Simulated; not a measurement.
Input and command of a calculation (plane waves; scalar-relativistic PAW potentials unless the input names others):

```yaml
crystal:
  lattice:
    - [4.3622811814, 0.0, 0.0]
    - [-2.1811405907, 3.7778463216, 0.0]
    - [0.0, 0.0, 7.350726572]
  atoms:
    - { symbol: Cd, position: [0.6666666667, 0.3333333333, 0.4853760979] }
    - { symbol: Cd, position: [0.0, 0.0, 0.0478743708] }
    - { symbol: Te, position: [0.0, 0.0, 0.6103393839] }
    - { symbol: Se, position: [0.6666666667, 0.3333333333, 0.1044111474] }
basis:
  ecutwfc: 420
kpoints:
  mp_grid: { grid: [9, 9, 6] }
hamiltonian:
  xc: b3-lyp
scf:
  occupations: { method: gaussian, width: 0.05 }
  max_iter: 60
output:
  forces: true
  eigenvalues: true
  stress: true
```

```bash
dft run input.yaml --threads 1 --pin off --max-ram 1331MiB --backend cpu --events-out ev --progress --plain --runs-dir out
```

Task: What is wrong with this input?

Result: The program refuses it, because of an unknown functional (hamiltonian.xc: "pbe" → "b3-lyp"; the functional meant is spelt b3lyp). With the sound run's settings it is accepted.

Abridged log:
```
Error: YAML parse error: error: line 16 column 7: hamiltonian.xc: unknown variant `b3-lyp`, expected one of `lda`, `lda-pw`, `pw92`, `pbe`, `pbesol`, `rpbe`, `revpbe`, `blyp`, `pbe0`, `revpbe0`, `b3lyp`, `b3lyp5`, `hse06`, `wpbeh`, `hiss`, `lc_wpbe`, `cam_b3lyp`, `hf`, `r2scan`, `r2scanh`, `r2scan0`, `r2scan50`
  --> <input>:16:7
   |
14 |   mp_grid: { grid: [9, 9, 6] }
15 | hamiltonian:
16 |   xc: b3-lyp
   |       ^ hamiltonian.xc: unknown variant `b3-lyp`, expected one of `lda`, `lda-pw`, `pw92`, `pbe`, `pbesol`, `rpbe`, `revpbe`, `blyp`, `pbe0`, `revpbe0`, `b3lyp`, `b3lyp5`, `hse06`, `wpbeh`, `hiss`, `lc_wpbe`, `cam_b3lyp`, `hf`, `r2scan`, `r2scanh`, `r2scan0`, `r2scan50`
17 | scf:
18 |   occupations: { method: gaussian, width: 0.05 }
   |
```